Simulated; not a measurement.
Wanted: the native input for a run.

```
Task                                : band structure
Functional                          : RPBE
Potentials or basis                 : built-in PAW
Cutoff                              : 420 eV (not typed: the program's choice for these potentials)
k mesh                              : 8 × 8 × 8
Occupations                         : fermi-dirac, width 0.05 eV
Spin                                : no spin polarisation
Path                                : [["G", "L", "B1"], ["B", "Z", "G", "X"], ["Q", "F", "P1", "Z"], ["L", "P"]]
Points for each segment of the path : 14
```

The system is GaGeTe.

```xyz
6
Lattice="2.0361 1.1755 12.0049 -2.0361 1.1755 12.0049 0.0000 -2.3511 12.0049" Properties=species:S:1:pos:R:3 pbc="T T T"
Te    0.0000    0.0000   31.9222
Te    0.0000    0.0000    4.0925
Ge    0.0000    0.0000   24.4095
Ge    0.0000    0.0000   11.6053
Ga    0.0000    0.0000   26.8456
Ga    0.0000    0.0000    9.1691
```

The cell is a database's computed one.

The input as run:

input.yaml

```yaml
crystal:
  lattice:
    - [2.0360825463, 1.1755328062, 12.0049082522]
    - [-2.0360825463, 1.1755328062, 12.0049082522]
    - [0.0, -2.3510656124, 12.0049082522]
  atoms:
    - { symbol: Te, position: [0.88636525, 0.88636525, 0.88636525] }
    - { symbol: Te, position: [0.11363475, 0.11363475, 0.11363475] }
    - { symbol: Ge, position: [0.67776313, 0.67776313, 0.67776313] }
    - { symbol: Ge, position: [0.32223687, 0.32223687, 0.32223687] }
    - { symbol: Ga, position: [0.74540703, 0.74540703, 0.74540703] }
    - { symbol: Ga, position: [0.25459297, 0.25459297, 0.25459297] }
hamiltonian:
  xc: rpbe
  pseudopotentials: { kind: paw }
kpoints:
  mp_grid: { grid: [8, 8, 8] }
  band_path:
    path:
      - [[0.0, 0.0, 0.0], [0.5, 0.0, 0.0], [0.5, 0.1730590168, -0.1730590168]]
      - [[0.8269409832, 0.5, 0.1730590168], [0.5, 0.5, 0.5], [0.0, 0.0, 0.0], [0.3365295084, 0.0, -0.3365295084]]
      - [[0.6634704916, 0.3365295084, 0.0], [0.5, 0.5, 0.0], [0.6634704916, 0.6634704916, 0.1730590168], [0.5, 0.5, 0.5]]
      - [[0.5, 0.0, 0.0], [0.8269409832, 0.3365295084, 0.3365295084]]
    npoints: 14
scf:
  occupations: { method: fermi_dirac, width: 0.05 }
  n_extra_bands: 15
output:
  forces: true
  stress: true
  eigenvalues: true
  fatbands: false
```

Potentials or basis: built-in PAW.

Run with:

```bash
$ dft run input.yaml --threads 2 --pin off --max-ram 5632MiB --backend cpu --events-out ev --progress --plain --runs-dir out
```

Results of the run:

* Pressure: 3.4 GPa
* Largest force: 0.298 eV/Å
* Band gap on the k mesh: 0.37 eV, direct
* Band gap along the path: 0.37 eV, direct

Caveat: spin-orbit coupling is left out, which moves the levels of the heavy elements; the PAW data sets come from PBE, with cores solved anew for the run's functional, which leaves a small shift of forces and pressure.

Run time: 18 s on 2 threads of Intel(R) Xeon(R) 6975P-C (Granite Rapids), on a shared host, peak memory 0.91 GiB.
